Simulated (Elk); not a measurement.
# BAs: equation of state with LDA

**The experiment to reproduce.**

“Basic Physical Properties of Cubic Boron Arsenide”, 2019, arxiv:1911.11281 quotes, for a bulk crystal of BAs: bulk modulus 148 GPa.

Crystal: BAs.

```
As B
1.0
     0.00000    2.38850    2.38850
     2.38850    0.00000    2.38850
     2.38850    2.38850    0.00000
As B
1 1
Cartesian
  3.5827 3.5827 3.5827
  0.0000 0.0000 0.0000
```

```yaml
Program: Elk 11.2.3 (patched build)
Task: equation of state
Functional: LDA
Potentials_or_basis: APW+lo converged
rgkmax: 10
k_mesh: 10 × 10 × 10
Occupations: fermi-dirac, width 0.05 eV
Spin: no spin polarisation
```

- Equilibrium volume: 13.25 Å³/atom
- Bulk modulus: 147 GPa
- Pressure derivative of the bulk modulus: 4.1

Energy against volume, from the lowest point:
```
volume (Å³/atom)  energy (meV/atom)
          12.809               6.80
          13.081               0.65
          13.354               0.00
          13.626               4.30
          13.899              13.06
          14.171              25.83
          14.444              42.22
```

All runs of the series together: 9.6 min on 4 threads of Intel(R) Xeon(R) Platinum 8488C (Sapphire Rapids) (shared host).

Against the measured bulk modulus of BAs, 148 GPa (quoted in “Basic Physical Properties of Cubic Boron Arsenide”, 2019, arxiv:1911.11281), the calculated 147 GPa is off by -0.6 %. The fit is for a static lattice scaled at fixed shape and fixed fractional positions.

LDA usually gives volumes a few per cent too small.
